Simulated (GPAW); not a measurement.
Runs of GPAW 26.7.0 on AlAs. The structure is cubic, space group F-43m (No. 216). Conventional cell: a = 5.661 Å, b = 5.661 Å, c = 5.661 Å, α = 90.00°, β = 90.00°, γ = 90.00°. As (site symmetry -43m) is surrounded by 4 Al at 2.45 Å. Al (site symmetry -43m) is surrounded by 4 As at 2.45 Å. 

```csv
task,level,potentials or basis,spin,k mesh,cutoff (eV),maxiter,band path,band points,spin axis theta (degrees),spin axis phi (degrees),grid spacing,mesh quality,gap on the mesh (eV),pressure (GPa),V0 of scaled cells (Å³/atom),B0 (GPa)
single point,PBEsol,"PAW data sets generated in the run's folder for this functional, pw",off,8 × 8 × 8,600,150,-,-,-,-,-,not flagged,1.32,(d),-,-
single point,HF,"GPAW PAW data sets (gpaw-data 1.2.1), pw",off,4 × 4 × 4,450,60,-,-,-,-,-,coarse,7.56,-,-,-
equation of state,PBEsol,"PAW data sets generated in the run's folder for this functional, pw",off,8 × 8 × 8,600,150,-,-,-,-,-,not flagged,-,-,22.94,(c)
band structure,revPBE,"the program's PAW data sets (release 1.2.1) made for this functional, pw","SOC, no magnetisation",8 × 8 × 8,600,150,"GXWKGLUWLK,UX",60,90,45,-,not flagged,1.38,(a),-,-
equation of state,SOGGA,"PAW data sets generated in the run's folder for this functional, pw",off,8 × 8 × 8,600,150,-,-,-,-,-,not flagged,-,-,(b),73
equation of state,BEEF-vdW,"GPAW PAW data sets (gpaw-data 1.2.1), pw",off,8 × 8 × 8,600,150,-,-,-,-,-,not flagged,-,-,23.83,65
```

Alike in all rows: cell as given; smearing fermi-dirac 0.05 eV.

Question: Fill in the values left out.

Answer: (a) 4.1; (b) 22.90; (c) 72; (d) 0.9.

Caveats: some runs use coarse meshes; the PAW data sets were made with another functional, which shifts forces and pressure a little (some runs); exact exchange converges slowly with the k mesh, and this mesh is small (some runs); spin-orbit coupling was added after a scalar SCF, so levels and gaps hold it while energy, forces, pressure and moments don't (some runs); this program's spin-orbit splittings come out too wide for heavy elements (some runs).

A k mesh can miss the band edges, and rows without SOC leave out spin-orbit coupling on As.

Wall time of the runs with 2 atoms in the input: PBEsol single point, 11 s; revPBE band structure, 13 s; SOGGA equation of state, 26 s; BEEF-vdW equation of state, 43 s; PBEsol equation of state, 65 s; HF single point, 7.4 min. They ran on one thread of various AMD EPYC, Arm Neoverse and Intel Xeon processors. Each time covers all that its run computed. The hosts were shared with other jobs, which can slow a run.
